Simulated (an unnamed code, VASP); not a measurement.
This is a calculation of PbS (Galena) for the unnamed code.

Contents of input.yaml:

```yaml
crystal:
  lattice:
    - [0.0, 2.96575, 2.96575]
    - [2.96575, 0.0, 2.96575]
    - [2.96575, 2.96575, 0.0]
  atoms:
    - { symbol: Pb, position: [0.0, 0.0, 0.0] }
    - { symbol: S, position: [0.5, 0.5, 0.5] }
kpoints:
  mp_grid: { grid: [8, 8, 8] }
scf:
  occupations: { method: fermi_dirac, width: 0.05 }
hamiltonian:
  xc: rpbe
  dispersion: d4
  pseudopotentials: { kind: all_electron, lapw: { basis_error: 0.001 } }
output:
  forces: true
  stress: true
relax:
  f_tol: 0.02
  max_steps: 60
  cell: {}
```

Potentials or basis: all-electron LAPW, scalar-relativistic.

The run is started by

```bash
$ dft run input.yaml --threads 1 --pin off --max-ram 3072MiB --backend cpu --events-out ev --progress --plain --runs-dir out
```

Question: Translate it to VASP 6.6.1. Potentials there: VASP PAW PBE potentials, release 64 (Pb_d, S).

Answer: As run (the cutoff follows the program's own potentials):

File INCAR:

```
ALGO = Normal ; EDIFF = 1E-6
EDIFFG = -0.02 ; ENCUT = 600
GGA = RP ; IBRION = 2
ISIF = 3 ; ISMEAR = -1
IVDW = 13 ; LASPH = True
LCHARG = False ; LREAL = False
LWAVE = False ; NELM = 100
NSW = 80 ; PREC = Accurate
SIGMA = 0.05
```

File KPOINTS:

```
k-points
0
Gamma
  8 8 8
```

File POSCAR:

```
PbS
1.0
    0.0000000000      2.9657500000      2.9657500000
    2.9657500000      0.0000000000      2.9657500000
    2.9657500000      2.9657500000      0.0000000000
Pb S
1 1
Direct
    0.0000000000      0.0000000000      0.0000000000
    0.5000000000      0.5000000000      0.5000000000
```

Potentials or basis: VASP PAW PBE potentials, release 64 (Pb_d, S).

The run is started by

```bash
$ cat potpaw_PBE.64/Pb_d/POTCAR potpaw_PBE.64/S/POTCAR > POTCAR
$ mpirun -np 1 vasp_std > vasp.out
```

Both were run:

|  | VASP | unnamed code | unnamed code less VASP |
| --- | --- | --- | --- |
| relaxed volume (Å³/atom) | 26.24 | 26.23 | -0.011 |
| relaxed cell length with the largest relative difference (Å) | 4.203 | 4.202 | -0.0006 |

The unnamed code ran all-electron here, so the differences hold the error of VASP's frozen core and of both bases.

Caveats: the PAW data sets were made with another functional, which shifts forces and pressure a little (VASP). Zero-point motion and thermal expansion aren't in these numbers.

Time and hardware:

- unnamed code: 18 s of wall time on 1 thread of an Arm Neoverse V1, started by `dft run input.yaml --threads 1 --pin off --max-ram 3072MiB --backend cpu --events-out ev --progress --plain --runs-dir out`.

Each time is that of a single run on a shared host, so it is rough. The unnamed code's time covers its whole relaxation, of 4 steps. The unnamed code was a development build. These times show the scale of the cost.
